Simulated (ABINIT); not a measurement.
Wanted: the native input for an ABINIT 10.8.3 (patched build) run.

- Task: band structure
- Functional: LDA-Teter
- Potentials or basis: JTH PAW LDA v2.0
- Cutoff: 544 eV
- k mesh: 8 × 8 × 5
- Occupations: fermi-dirac, width 0.05 eV
- Spin: no spin polarisation
- Fine-grid cutoff: 1088.46 eV

Crystal: HfS2.

```
Hf S
1.0
     3.63966    0.00000    0.00000
    -1.81983    3.15204    0.00000
     0.00000    0.00000    6.05556
Hf S
1 2
Direct
  0.00000 0.00000 0.00000
  0.33333 0.66667 0.23605
  0.66667 0.33333 0.76395
```

The cell is a database's computed one.

One way to write it, as run:

run.abi

```
# Datasets: ground state, then fixed potential
ndtset 2

# Pseudopotentials
pp_dirpath "./"
pseudos "Hf.LDA_PW-JTH.xml, S.LDA_PW-JTH.xml"

# Structure
acell 6.8779684858 6.8779684858 11.4433545989
rprim
     1.0000000000     0.0000000000     0.0000000000
    -0.5000000000     0.8660254038     0.0000000000
     0.0000000000     0.0000000000     1.0000000000
ntypat 2
znucl 72 16
natom 3
typat 1 2 2
xred
     0.0000000000     0.0000000000     0.0000000000
     0.3333333333     0.6666666667     0.2360479500
     0.6666666667     0.3333333333     0.7639520500

# Plane-wave basis
ecut 20.0
pawecutdg 40.0

# Exchange and correlation
ixc 1

# Bands and occupations
occopt 3
tsmear 0.05 eV

# SCF cycle
nstep 100

# Output
iomode 3
prtwf 0
prteig 0
prtebands 0
enunit 1
prtden1 1

# Dataset 1
kptopt1 1
ngkpt1 8 8 5
nshiftk1 1
shiftk1 0.0 0.0 0.0
nband1 16
tolvrs1 1.0e-9

# Dataset 2: bands along G-M-K-G-A-L-H-A
iscf2 -2
getden2 1
nband2 20
nbdbuf2 2
tolwfr2 1.0e-12
kptopt2 -7
ndivsm2 8
prteig2 1
prtvol2 -3
kptbounds2
     0.0000000000     0.0000000000     0.0000000000
     0.5000000000     0.0000000000     0.0000000000
     0.3333333333     0.3333333333     0.0000000000
     0.0000000000     0.0000000000     0.0000000000
     0.0000000000     0.0000000000     0.5000000000
     0.5000000000     0.0000000000     0.5000000000
     0.3333333333     0.3333333333     0.5000000000
     0.0000000000     0.0000000000     0.5000000000
```

Potentials or basis: JTH PAW LDA v2.0.

Command:

```console
$ abinit run.abi > log 2>&1
```

Results of the run:

| Property | Result |
| --- | --- |
| Pressure | -4.2 GPa |
| Largest force | 0.255 eV/Å |
| Band gap on the k mesh | 1.06 eV, indirect (least direct gap 1.77 eV) |
| Band gap along the path | 1.04 eV, indirect (least direct gap 1.84 eV) |
| Valence electrons inside the program's atomic spheres | Hf 9.44; S 3.60 |

Caveat: spin-orbit coupling is left out, which moves the levels of the heavy elements.

Wall time 100 s on 1 thread of Arm Neoverse V2, on a shared host, peak memory 0.14 GiB.
